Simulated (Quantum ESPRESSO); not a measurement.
# AgAu (R-3m) in Quantum ESPRESSO: band structure with PBEsol

Aim: the band structure of AgAu with PBEsol.

All numbers are computed with Quantum ESPRESSO 7.5; they aren't measurements. Logs are shortened: lines on timing, memory, paths and dates and some standing lists are left out, and cuts for length are marked.

**1. The structure**

Symmetry: R-3m, No. 166, trigonal system. The conventional cell has a = 2.915 Å, b = 2.915 Å, c = 14.192 Å, α = 90.00°, β = 90.00°, γ = 120.00°. Around Au (site symmetry -3m) lie 6 Ag at 2.90 Å and 6 Au at 2.92 Å. Ag (site symmetry -3m) has 6 Au at 2.90 Å and 6 Ag at 2.92 Å as nearest neighbours.

The cell comes from a database or a generator and needn't be the stable form of this composition.

**2. Band structure, PBEsol**

File pw.in:

```
&CONTROL
  calculation = 'scf'
  prefix = 'pwscf'
  outdir = './tmp'
  pseudo_dir = './pseudo'
  tprnfor = .true.
  tstress = .true.
  disk_io = 'low'
/
&SYSTEM
  ibrav = 0
  celldm(1) = 8
  nat = 2
  ntyp = 2
  ecutwfc = 56
  ecutrho = 448
  nbnd = 22
  occupations = 'smearing'
  smearing = 'fd'
  degauss = 0.00367493
/
&ELECTRONS
  conv_thr = 4d-10
  electron_maxstep = 120
  mixing_beta = 0.5
/
ATOMIC_SPECIES
Au   196.9666 au_pbesol_v1.uspp.F.UPF
Ag   107.8682 ag_pbesol_v1.4.uspp.F.UPF
CELL_PARAMETERS alat
  0.3443052339246   0.1987847194808   1.1174520039864
 -0.3443052339246   0.1987847194808   1.1174520039864
  0.0000000000000  -0.3975694389853   1.1174520039864
ATOMIC_POSITIONS crystal
Au     0.5000000000    0.5000000000    0.5000000000
Ag     0.0000000000    0.0000000000    0.0000000000
K_POINTS automatic
11 11 11 0 0 0
```

File bands.in:

```
&CONTROL
  calculation = 'bands'
  prefix = 'pwscf'
  outdir = './tmp'
  pseudo_dir = './pseudo'
  disk_io = 'low'
  verbosity = 'high'
/
&SYSTEM
  ibrav = 0
  celldm(1) = 8
  nat = 2
  ntyp = 2
  ecutwfc = 56
  ecutrho = 448
  nbnd = 22
  occupations = 'smearing'
  smearing = 'fd'
  degauss = 0.00367493
/
&ELECTRONS
  conv_thr = 1d-08
  electron_maxstep = 120
  mixing_beta = 0.5
  diago_full_acc = .true.
  startingwfc = 'random'
/
ATOMIC_SPECIES
Au   196.9666 au_pbesol_v1.uspp.F.UPF
Ag   107.8682 ag_pbesol_v1.4.uspp.F.UPF
CELL_PARAMETERS alat
  0.3443052339246   0.1987847194808   1.1174520039864
 -0.3443052339246   0.1987847194808   1.1174520039864
  0.0000000000000  -0.3975694389853   1.1174520039864
ATOMIC_POSITIONS crystal
Au     0.5000000000    0.5000000000    0.5000000000
Ag     0.0000000000    0.0000000000    0.0000000000
K_POINTS crystal
60
 0.0000000000  0.0000000000  0.0000000000 1
 0.0625000000  0.0000000000  0.0000000000 1
 0.1250000000  0.0000000000  0.0000000000 1
 0.1875000000  0.0000000000  0.0000000000 1
 0.2500000000  0.0000000000  0.0000000000 1
 0.3125000000  0.0000000000  0.0000000000 1
 0.3750000000  0.0000000000  0.0000000000 1
 0.4375000000  0.0000000000  0.0000000000 1
 0.5000000000  0.0000000000  0.0000000000 1
 0.5000000000  0.0375526971 -0.0375526971 1
 0.5000000000  0.0751053943 -0.0751053943 1
 0.5000000000  0.1126580914 -0.1126580914 1
 0.5000000000  0.1502107886 -0.1502107886 1
 0.5000000000  0.1877634857 -0.1877634857 1
 0.8122365143  0.5000000000  0.1877634857 1
 0.7775435682  0.5000000000  0.2224564318 1
 0.7428506222  0.5000000000  0.2571493778 1
 0.7081576762  0.5000000000  0.2918423238 1
 0.6734647302  0.5000000000  0.3265352698 1
 0.6387717841  0.5000000000  0.3612282159 1
 0.6040788381  0.5000000000  0.3959211619 1
 0.5693858921  0.5000000000  0.4306141079 1
 0.5346929460  0.5000000000  0.4653070540 1
 0.5000000000  0.5000000000  0.5000000000 1
 0.3750000000  0.3750000000  0.3750000000 1
 0.2500000000  0.2500000000  0.2500000000 1
 0.1250000000  0.1250000000  0.1250000000 1
 0.0000000000  0.0000000000  0.0000000000 1
 0.0312619766  0.0000000000 -0.0312619766 1
 0.0625239532  0.0000000000 -0.0625239532 1
 0.0937859299  0.0000000000 -0.0937859299 1
 0.1250479065  0.0000000000 -0.1250479065 1
 0.1563098831  0.0000000000 -0.1563098831 1
 0.1875718597  0.0000000000 -0.1875718597 1
 0.2188338364  0.0000000000 -0.2188338364 1
 0.2500958130  0.0000000000 -0.2500958130 1
 0.2813577896  0.0000000000 -0.2813577896 1
 0.3126197662  0.0000000000 -0.3126197662 1
 0.3438817429  0.0000000000 -0.3438817429 1
 0.6561182571  0.3438817429  0.0000000000 1
 0.6248946057  0.3751053943  0.0000000000 1
 0.5936709543  0.4063290457  0.0000000000 1
 0.5624473029  0.4375526971  0.0000000000 1
 0.5312236514  0.4687763486  0.0000000000 1
 0.5000000000  0.5000000000  0.0000000000 1
 0.6561182571  0.6561182571  0.1877634857 1
 0.6405064314  0.6405064314  0.2189871372 1
 0.6248946057  0.6248946057  0.2502107886 1
 0.6092827800  0.6092827800  0.2814344400 1
 0.5936709543  0.5936709543  0.3126580914 1
 0.5780591286  0.5780591286  0.3438817429 1
 0.5624473029  0.5624473029  0.3751053943 1
 0.5468354771  0.5468354771  0.4063290457 1
 0.5312236514  0.5312236514  0.4375526971 1
 0.5156118257  0.5156118257  0.4687763486 1
 0.5000000000  0.5000000000  0.5000000000 1
 0.5000000000  0.0000000000  0.0000000000 1
 0.6040788381  0.1146272476  0.1146272476 1
 0.7081576762  0.2292544952  0.2292544952 1
 0.8122365143  0.3438817429  0.3438817429 1
```

Potentials or basis: GBRV 1.5 PBEsol.

Launch:

```
$ OMP_NUM_THREADS=1 mpirun -n 2 pw.x -nk 2 -in pw.in > pw.out
$ OMP_NUM_THREADS=1 mpirun -n 2 pw.x -nk 2 -in bands.in > bands.out
```

pw.out:

```text
This program is part of the open-source Quantum ESPRESSO suite
     for quantum simulation of materials; please cite
         "P. Giannozzi et al., J. Phys.:Condens. Matter 21 395502 (2009);
         "P. Giannozzi et al., J. Phys.:Condens. Matter 29 465901 (2017);
         "P. Giannozzi et al., J. Chem. Phys. 152 154105 (2020);
     in publications or presentations arising from this work. More details at

     Message from routine setup:
     using ibrav=0 with symmetry is DISCOURAGED, use correct ibrav instead

     K-points division:     npool     =       2
     Subspace diagonalization in iterative solution of the eigenvalue problem:
     a serial algorithm will be used

     G-vector sticks info
     --------------------
     sticks:   dense  smooth     PW     G-vecs:    dense   smooth      PW
     Sum        1783     895    299                37585    13267    2587

     Using Slab Decomposition

     bravais-lattice index     =            0
     lattice parameter (alat)  =       8.0000  a.u.
     unit-cell volume          =     234.9507 (a.u.)^3
     number of atoms/cell      =            2
     number of atomic types    =            2
     number of electrons       =        30.00
     number of Kohn-Sham states=           22
     kinetic-energy cutoff     =      56.0000  Ry
     charge density cutoff     =     448.0000  Ry
     scf convergence threshold =      4.0E-10
     mixing beta               =       0.5000
     number of iterations used =            8  plain     mixing
     Exchange-correlation= SLA  PW   PSX  PSC
                           (   1   4  10   8   0   0   0)

     celldm(1)=   8.000000  celldm(2)=   0.000000  celldm(3)=   0.000000
     celldm(4)=   0.000000  celldm(5)=   0.000000  celldm(6)=   0.000000

     crystal axes: (cart. coord. in units of alat)
               a(1) = (   0.344305   0.198785   1.117452 )
               a(2) = (  -0.344305   0.198785   1.117452 )
               a(3) = (   0.000000  -0.397569   1.117452 )

     reciprocal axes: (cart. coord. in units 2 pi/alat)
               b(1) = (  1.452200  0.838428  0.298298 )
               b(2) = ( -1.452200  0.838428  0.298298 )
               b(3) = (  0.000000 -1.676856  0.298298 )

     PseudoPot. # 1 for Au read from file:
     au_pbesol_v1.uspp.F.UPF
     Pseudo is Ultrasoft + core correction, Zval = 11.0
     Generated by new atomic code, or converted to UPF format
     Using radial grid of  985 points,  7 beta functions with:
                l(1) =   0
                l(2) =   0
                l(3) =   1
                l(4) =   1
                l(5) =   2
                l(6) =   2
                l(7) =   3
     Q(r) pseudized with  6 coefficients,  rinner =    1.900   1.900   1.900
                                                       1.900   1.900   1.900
                                                       1.900

     PseudoPot. # 2 for Ag read from file:
     ag_pbesol_v1.4.uspp.F.UPF
     Pseudo is Ultrasoft + core correction, Zval = 19.0
     Generated by new atomic code, or converted to UPF format
     Using radial grid of  887 points,  6 beta functions with:
                l(1) =   0
                l(2) =   0
                l(3) =   1
                l(4) =   1
                l(5) =   2
                l(6) =   2
     Q(r) pseudized with  6 coefficients,  rinner =    1.300   1.300   1.300
                                                       1.300   1.300

     atomic species   valence    mass     pseudopotential
     Au               11.00   196.96660     Au( 1.00)
     Ag               19.00   107.86820     Ag( 1.00)

     12 Sym. Ops., with inversion, found

   Cartesian axes

     site n.     atom                  positions (alat units)
         1        Au     tau(   1) = (   0.0000000  -0.0000000   1.6761780  )
         2        Ag     tau(   2) = (   0.0000000   0.0000000   0.0000000  )

     number of k points=   146  Fermi-Dirac smearing, width (Ry)=  0.0037

     Number of k-points >= 100: set verbosity='high' to print them.

     Dense  grid:    37585 G-vectors     FFT dimensions: (  64,  64,  64)

     Smooth grid:    13267 G-vectors     FFT dimensions: (  45,  45,  45)

     Check: negative core charge=   -0.000002

     Initial potential from superposition of free atoms

     starting charge      29.4998, renormalised to      30.0000
     Starting wfcs are   22 randomized atomic wfcs

     Self-consistent Calculation

     iteration #  1     ecut=    56.00 Ry     beta= 0.50
     Davidson diagonalization with overlap
     ethr =  1.00E-02,  avg # of iterations =  5.2

     total energy              =    -410.00909301 Ry
     estimated scf accuracy    <       0.86024743 Ry

     iteration #  2     ecut=    56.00 Ry     beta= 0.50
     Davidson diagonalization with overlap
     ethr =  2.87E-03,  avg # of iterations =  2.0

     total energy              =    -410.26180722 Ry
     estimated scf accuracy    <       0.22136907 Ry

     iteration #  3     ecut=    56.00 Ry     beta= 0.50
     Davidson diagonalization with overlap
     ethr =  7.38E-04,  avg # of iterations =  2.1

     total energy              =    -410.30528878 Ry
     estimated scf accuracy    <       0.01789404 Ry

     iteration #  4     ecut=    56.00 Ry     beta= 0.50
     Davidson diagonalization with overlap
     ethr =  5.96E-05,  avg # of iterations =  2.7

     total energy              =    -410.30905208 Ry
     estimated scf accuracy    <       0.00122913 Ry

     iteration #  5     ecut=    56.00 Ry     beta= 0.50
     Davidson diagonalization with overlap
     ethr =  4.10E-06,  avg # of iterations =  4.5

     total energy              =    -410.30928693 Ry
     estimated scf accuracy    <       0.00018717 Ry

     iteration #  6     ecut=    56.00 Ry     beta= 0.50
     Davidson diagonalization with overlap
     ethr =  6.24E-07,  avg # of iterations =  2.1

     total energy              =    -410.30933350 Ry
     estimated scf accuracy    <       0.00000775 Ry

     iteration #  7     ecut=    56.00 Ry     beta= 0.50
     Davidson diagonalization with overlap
     ethr =  2.58E-08,  avg # of iterations =  2.4

     total energy              =    -410.30933507 Ry
     estimated scf accuracy    <       0.00000012 Ry

     iteration #  8     ecut=    56.00 Ry     beta= 0.50
     Davidson diagonalization with overlap
     ethr =  3.98E-10,  avg # of iterations =  3.8

     total energy              =    -410.30933515 Ry
     estimated scf accuracy    <       0.00000003 Ry

     iteration #  9     ecut=    56.00 Ry     beta= 0.50
     Davidson diagonalization with overlap
     ethr =  1.16E-10,  avg # of iterations =  2.0

     total energy              =    -410.30933516 Ry
     estimated scf accuracy    <          6.6E-10 Ry

     iteration # 10     ecut=    56.00 Ry     beta= 0.50
     Davidson diagonalization with overlap
     ethr =  2.20E-12,  avg # of iterations =  2.3

     End of self-consistent calculation

     Number of k-points >= 100: set verbosity='high' to print the bands.

     the Fermi energy is    15.8649 ev

!    total energy              =    -410.30933516 Ry
     estimated scf accuracy    <          3.1E-11 Ry
     smearing contrib. (-TS)   =      -0.00021583 Ry
     internal energy E=F+TS    =    -410.30911933 Ry

     The total energy is F=E-TS. E is the sum of the following terms:
     one-electron contribution =    -139.16880815 Ry
     hartree contribution      =      92.16845050 Ry
     xc contribution           =     -90.64678233 Ry
     ewald contribution        =    -272.66197935 Ry

     convergence has been achieved in  10 iterations

     Forces acting on atoms (cartesian axes, Ry/au):

     atom    1 type  1   force =     0.00000000    0.00000000    0.00000000
     atom    2 type  2   force =     0.00000000    0.00000000    0.00000000

     Total force =     0.000000     Total SCF correction =     0.000000

     Computing stress (Cartesian axis) and pressure

          total   stress  (Ry/bohr**3)                   (kbar)     P=      -50.83
  -0.00039303  -0.00000000   0.00000000          -57.82       -0.00        0.00
   0.00000000  -0.00039303  -0.00000000            0.00      -57.82       -0.00
  -0.00000000  -0.00000000  -0.00025062           -0.00       -0.00      -36.87

=------------------------------------------------------------------------------=
   JOB DONE.
=------------------------------------------------------------------------------=
```

Wall time 2.1 min (2 MPI ranks of Arm Neoverse V2, shared host); peak memory 0.44 GiB.

What came out:

- Free energy: -5582.5429 eV
- Pressure: -5.1 GPa
- Band gap on the k mesh: none (metal or under the smearing width)

Levels at the corners of the path, in eV from the Fermi level:
| point | band 13 | band 14 | band 15 | band 16 | band 17 | band 18 |
| --- | --- | --- | --- | --- | --- | --- |
| Γ | -3.46 | -2.38 | -2.38 | -0.66 | 3.31 | 14.46 |
| L | -2.91 | -1.90 | 0.68 | 1.07 | 5.59 | 5.69 |
| B1 | -2.76 | -2.43 | 2.70 | 3.49 | 3.87 | 4.51 |
| B | -2.76 | -2.43 | 2.70 | 3.49 | 3.87 | 4.51 |
| Z | -3.61 | -3.61 | -2.96 | -2.96 | 10.76 | 11.41 |
| Γ | -3.46 | -2.38 | -2.38 | -0.66 | 3.31 | 14.46 |
| X | -2.83 | -2.47 | 2.54 | 3.36 | 4.11 | 5.54 |
| Q | -2.83 | -2.47 | 2.54 | 3.36 | 4.11 | 5.54 |
| F | -2.11 | -1.86 | -0.73 | 1.25 | 2.94 | 6.37 |
| P1 | -2.55 | -1.92 | 0.08 | 0.58 | 3.07 | 7.54 |
| Z | -3.61 | -3.61 | -2.96 | -2.96 | 10.76 | 11.41 |
| L | -2.91 | -1.90 | 0.68 | 1.07 | 5.59 | 5.69 |
| P | -2.55 | -1.92 | 0.08 | 0.58 | 3.07 | 7.54 |

Caveat: spin-orbit coupling is left out, which moves the levels of the heavy elements.

**3. For comparison**

An earlier run on the cell as given: functional PBEsol; potentials or basis GBRV 1.5 PBEsol; cutoff 762 eV; density cutoff 6095 eV; k mesh 11 × 11 × 11; occupations fermi-dirac, width 0.05 eV; no spin polarisation.

- Pressure: -5.1 GPa
- Band gap on the k mesh: none (metal or under the smearing width)
